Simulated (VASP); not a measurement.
# Relaxation of the cell: which plane-wave cutoff (eV) is enough?

VASP 6.6.1, relaxation of the cell with LDA. Wanted: cell volume within 0.2 %; lattice lengths within 0.1 %; shortest distances from each atom, periodic images included within 0.005 Å.

How a row was found: one setting at a time is tightened, the rest of the input stays as it is, and the loosest value from which all tighter runs agree with the tightest within half of the tolerance is taken.

| Material | Cell volume: plane-wave cutoff (eV) | Lattice lengths: plane-wave cutoff (eV) | Shortest distances from each atom, periodic images included: plane-wave cutoff (eV) |
|---|---|---|---|
| BeSe (F-43m) | 290 | 290 | ≤ 250 |
| Ir (Fm-3m) | 370 | 370 | 240 |
| Si (P6_3/mmc) | 370 | 370 | ≤ 240 |
| B (R-3m) | 420 | 370 | 370 |
| KBr (Fm-3m) | 460 | 460 | 390 |
| CdSe (F-43m) | 480 | 480 | 480 |
| KCl (Fm-3m) | 550 | 550 | 390 |
| PtS₂ (P-3m1) | 550 | 550 | 550 |

A ≤ means that even the loosest run tried was enough; a > means that the value before the tightest run was still off, so the need isn't settled.

## The tuned input of one series: KBr (Fm-3m), relaxation of the cell

LDA, spin-orbit coupling; PAW potentials Br, K_sv (LDA set).

INCAR.step1:
```
SYSTEM = KBr
GGA      = CA             ! functional
LSORBIT  = .TRUE.         ! spin-orbit coupling
MAGMOM   = 0 0 0 0 0 0    ! initial moments
LORBIT   = 11             ! projections on sites
ISMEAR   = 0              ! smearing method
SIGMA    = 0.03           ! smearing width, eV
LWAVE    = .FALSE.        ! write WAVECAR
LCHARG   = .FALSE.        ! write CHGCAR
NSW      = 80             ! ionic steps
PREC     = Normal         ! precision mode
LASPH    = .TRUE.         ! aspherical terms in the spheres
LREAL    = .FALSE.        ! projectors in reciprocal space
ALGO     = Normal         ! electronic algorithm
EDIFF    = 1E-6           ! SCF threshold, eV
NELM     = 200            ! most SCF steps
GGA_COMPAT= .FALSE.      
IBRION   = 2              ! ionic algorithm
ISIF     = 3              ! what is computed and relaxed
EDIFFG   = -0.05          ! ionic threshold
NELMIN   = 4            
ENCUT    = 460            ! plane-wave cutoff, eV
EFERMI   = MIDGAP       
KPAR     = 4            
POTIM    = 0.5            ! step
```

INCAR.step2, as INCAR.step1 but for:
```
- NSW = 80
- IBRION = 2
- ISIF = 3
- EDIFFG = -0.05
- NELMIN = 4
- POTIM = 0.5
+ ISIF = 2
```

KPOINTS:
```
Automatic mesh
0
Gamma
  4 4 4
  0 0 0
```

POSCAR.step1:
```
KBr
1.0
    0.0000000000      3.2440569892      3.2440569892
    3.2440569892      0.0000000000      3.2440569892
    3.2440569892      3.2440569892      0.0000000000
Br K
1 1
Direct
    0.5000000000      0.5000000000      0.5000000000
    0.0000000000      0.0000000000      0.0000000000
```

Commands (each step's output is kept before the next begins):
```
cat potpaw_LDA.64/Br/POTCAR potpaw_LDA.64/K_sv/POTCAR > POTCAR
cp INCAR.step1 INCAR
cp POSCAR.step1 POSCAR
mpirun -np 4 vasp_ncl > vasp.out
cp CONTCAR POSCAR
cp INCAR.step2 INCAR
mpirun -np 4 vasp_ncl > vasp.out
```

Wall-clock times: LDA relaxation with spin-orbit coupling (2 atoms), 10 min on 4 MPI ranks; LDA relaxation (7 runs), 3.7 min to 3.1 h each on 1 to 4 MPI ranks. They ran on various AMD EPYC and Intel Xeon processors. Launch command of the longest: `mpirun -np 1 vasp_std > vasp.out`. The times give a sense of scale, and aren't a controlled comparison. The hosts were shared with other jobs.
